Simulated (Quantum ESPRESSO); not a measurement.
A run of Quantum ESPRESSO 7.5 is set up as follows.

File pw.in:

```
&CONTROL
  calculation = 'scf'
  prefix = 'pwscf'
  outdir = './tmp'
  pseudo_dir = './pseudo'
  tprnfor = .true.
  tstress = .true.
  disk_io = 'low'
/
&SYSTEM
  ibrav = 0
  nat = 2
  ntyp = 2
  ecutwfc = 45
  ecutrho = 360
  nbnd = 16
  occupations = 'smearing'
  smearing = 'fd'
  degauss = 0.00367493
/
&ELECTRONS
  conv_thr = 4d-10
  electron_maxstep = 120
  mixing_beta = 0.5
/
ATOMIC_SPECIES
Tl   204.3800 tl_lda_v1.2.uspp.F.UPF
I    126.9045 i_lda_v1.uspp.F.UPF
CELL_PARAMETERS angstrom
   4.1980000000    0.0000000000    0.0000000000
   0.0000000000    4.1980000000    0.0000000000
   0.0000000000    0.0000000000    4.1980000000
ATOMIC_POSITIONS crystal
Tl     0.0000000000    0.0000000000    0.0000000000
I      0.5000000000    0.5000000000    0.5000000000
K_POINTS automatic
6 6 6 0 0 0
```

bands.in

```
&CONTROL
  calculation = 'bands'
  prefix = 'pwscf'
  outdir = './tmp'
  pseudo_dir = './pseudo'
  disk_io = 'low'
  verbosity = 'high'
/
&SYSTEM
  ibrav = 0
  nat = 2
  ntyp = 2
  ecutwfc = 45
  ecutrho = 360
  nbnd = 16
  occupations = 'smearing'
  smearing = 'fd'
  degauss = 0.00367493
/
&ELECTRONS
  conv_thr = 1d-08
  electron_maxstep = 120
  mixing_beta = 0.5
  diago_full_acc = .true.
  startingwfc = 'random'
/
ATOMIC_SPECIES
Tl   204.3800 tl_lda_v1.2.uspp.F.UPF
I    126.9045 i_lda_v1.uspp.F.UPF
CELL_PARAMETERS angstrom
   4.1980000000    0.0000000000    0.0000000000
   0.0000000000    4.1980000000    0.0000000000
   0.0000000000    0.0000000000    4.1980000000
ATOMIC_POSITIONS crystal
Tl     0.0000000000    0.0000000000    0.0000000000
I      0.5000000000    0.5000000000    0.5000000000
K_POINTS crystal
60
 0.0000000000  0.0000000000  0.0000000000 1
 0.0000000000  0.0714285714  0.0000000000 1
 0.0000000000  0.1428571429  0.0000000000 1
 0.0000000000  0.2142857143  0.0000000000 1
 0.0000000000  0.2857142857  0.0000000000 1
 0.0000000000  0.3571428571  0.0000000000 1
 0.0000000000  0.4285714286  0.0000000000 1
 0.0000000000  0.5000000000  0.0000000000 1
 0.0714285714  0.5000000000  0.0000000000 1
 0.1428571429  0.5000000000  0.0000000000 1
 0.2142857143  0.5000000000  0.0000000000 1
 0.2857142857  0.5000000000  0.0000000000 1
 0.3571428571  0.5000000000  0.0000000000 1
 0.4285714286  0.5000000000  0.0000000000 1
 0.5000000000  0.5000000000  0.0000000000 1
 0.4545454545  0.4545454545  0.0000000000 1
 0.4090909091  0.4090909091  0.0000000000 1
 0.3636363636  0.3636363636  0.0000000000 1
 0.3181818182  0.3181818182  0.0000000000 1
 0.2727272727  0.2727272727  0.0000000000 1
 0.2272727273  0.2272727273  0.0000000000 1
 0.1818181818  0.1818181818  0.0000000000 1
 0.1363636364  0.1363636364  0.0000000000 1
 0.0909090909  0.0909090909  0.0000000000 1
 0.0454545455  0.0454545455  0.0000000000 1
 0.0000000000  0.0000000000  0.0000000000 1
 0.0357142857  0.0357142857  0.0357142857 1
 0.0714285714  0.0714285714  0.0714285714 1
 0.1071428571  0.1071428571  0.1071428571 1
 0.1428571429  0.1428571429  0.1428571429 1
 0.1785714286  0.1785714286  0.1785714286 1
 0.2142857143  0.2142857143  0.2142857143 1
 0.2500000000  0.2500000000  0.2500000000 1
 0.2857142857  0.2857142857  0.2857142857 1
 0.3214285714  0.3214285714  0.3214285714 1
 0.3571428571  0.3571428571  0.3571428571 1
 0.3928571429  0.3928571429  0.3928571429 1
 0.4285714286  0.4285714286  0.4285714286 1
 0.4642857143  0.4642857143  0.4642857143 1
 0.5000000000  0.5000000000  0.5000000000 1
 0.4545454545  0.5000000000  0.4545454545 1
 0.4090909091  0.5000000000  0.4090909091 1
 0.3636363636  0.5000000000  0.3636363636 1
 0.3181818182  0.5000000000  0.3181818182 1
 0.2727272727  0.5000000000  0.2727272727 1
 0.2272727273  0.5000000000  0.2272727273 1
 0.1818181818  0.5000000000  0.1818181818 1
 0.1363636364  0.5000000000  0.1363636364 1
 0.0909090909  0.5000000000  0.0909090909 1
 0.0454545455  0.5000000000  0.0454545455 1
 0.0000000000  0.5000000000  0.0000000000 1
 0.5000000000  0.5000000000  0.0000000000 1
 0.5000000000  0.5000000000  0.0625000000 1
 0.5000000000  0.5000000000  0.1250000000 1
 0.5000000000  0.5000000000  0.1875000000 1
 0.5000000000  0.5000000000  0.2500000000 1
 0.5000000000  0.5000000000  0.3125000000 1
 0.5000000000  0.5000000000  0.3750000000 1
 0.5000000000  0.5000000000  0.4375000000 1
 0.5000000000  0.5000000000  0.5000000000 1
```

Potentials or basis: GBRV 1.5 LDA.

Command:

```console
$ OMP_NUM_THREADS=1 mpirun -n 2 pw.x -nk 2 -in pw.in > pw.out
$ OMP_NUM_THREADS=1 mpirun -n 2 pw.x -nk 2 -in bands.in > bands.out
```

(1) Estimate the band gap along the path.

(2) What does it give for the band gap on the k mesh?

Answers

(1) 1.47 eV, indirect (least direct gap 1.81 eV).

(2) 1.46 eV, indirect (least direct gap 1.81 eV).

Caveat: some levels on the path didn't converge; spin-orbit coupling is left out, which as a rule narrows the gap of such compounds by several tenths of an eV.

The LDA band structure behind this (2 atoms in its input) needed 33 s of wall time on 2 MPI ranks of Intel Xeon Platinum 8488C (Sapphire Rapids). The host was shared with other jobs.
